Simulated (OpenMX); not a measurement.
The system is InTe.

```xyz
2
Lattice="3.8824 0.0000 0.0000 0.0000 3.8824 0.0000 0.0000 0.0000 3.8824" Properties=species:S:1:pos:R:3 pbc="T T T"
Te    1.9512    1.9577    1.9337
In    0.0053    0.0385    0.0294
```

The cell comes from a database or a generator and needn't be the stable form of this composition.

The cell isn't the ideal one: atoms moved at random, drawn with an rms of 0.05 Å.

Base run:

```yaml
Program: OpenMX 3.8.5
Functional: PBE
Potentials_or_basis: OpenMX 2013 PBE set, Te7.0-s3p2d2f1, In7.0-s3p2d2, grid cutoff 500 Ry
k_mesh: 7 × 7 × 7
Occupations: fermi-dirac, width 0.05 eV
Spin: no spin polarisation
```

Its results: band gap on the k mesh none (metal or under the smearing width); pressure 0.9 GPa; largest force 0.027 eV/Å.

Question: The run is repeated on the same cell with these changes: k mesh from 7 × 7 × 7 to 5 × 5 × 5. What comes out?

Answer: Band gap on the k mesh none (metal or under the smearing width); pressure 1.7 GPa; largest force 0.036 eV/Å.

Caveats: the basis of atomic orbitals isn't converged, which shifts pressures, moduli and gaps.

Run times: of two timed runs behind this (PBE single point; inputs of 2 atoms), the shorter took 79 s of wall time and the longer 2.4 min, on one thread of Arm Neoverse N1 or Arm Neoverse V2. Launch command: `openmx InTe.dat -nt 1 > InTe.std`. The hosts were shared with other jobs.
